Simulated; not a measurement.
ZrTiN2:

```
CELL_PARAMETERS angstrom
1.57391 0.90870 5.11815
-1.57391 0.90870 5.11815
0.00000 -1.81740 5.11815
ATOMIC_POSITIONS crystal
Zr 0.50000 0.50000 0.50000
Ti 0.00000 0.00000 0.00000
N 0.25633 0.25633 0.25633
N 0.74367 0.74367 0.74367
```

The cell comes from a database or a generator and needn't be the stable form of this composition.

Base run:

| Quantity | Value |
| --- | --- |
| Program | unnamed code |
| Functional | PBEsol |
| Potentials or basis | all-electron LAPW, scalar-relativistic |
| Cutoff | 302 eV |
| Density cutoff | 1207 eV |
| Basis error allowed | 0.002 eV/atom |
| k mesh | 10 × 10 × 10 |
| Occupations | fermi-dirac, width 0.05 eV |
| Spin | no spin polarisation |
| Hubbard terms | Ti d U = 4 eV, Zr d U = 4 eV |

Its results: band gap on the k mesh none (metal or under the smearing width); pressure -5.1 GPa; largest force 0.211 eV/Å.

Q: The run is repeated on the same cell with these changes: hubbard terms from Ti d U = 4 eV, Zr d U = 4 eV to Ti d U = 6 eV, Zr d U = 6 eV. What comes out?

A: Band gap on the k mesh none (metal or under the smearing width); pressure 2.3 GPa; largest force 0.760 eV/Å.

Caveats: U is the effective U less J, on atomic orbitals that reach past the spheres; U without spin polarisation on a metal has little footing.

Not every run made on this cell is shown here.

Cost: of two timed runs behind this (inputs of 4 atoms), the shorter needed 45 s of wall time and the longer 4.6 min, on 2 threads of Arm Neoverse V2. Launch command: `dft run input.yaml --threads 2 --pin off --max-ram 8192MiB --backend cpu --events-out ev --progress --plain --runs-dir out`. The hosts were shared with other jobs. The program was a development build.
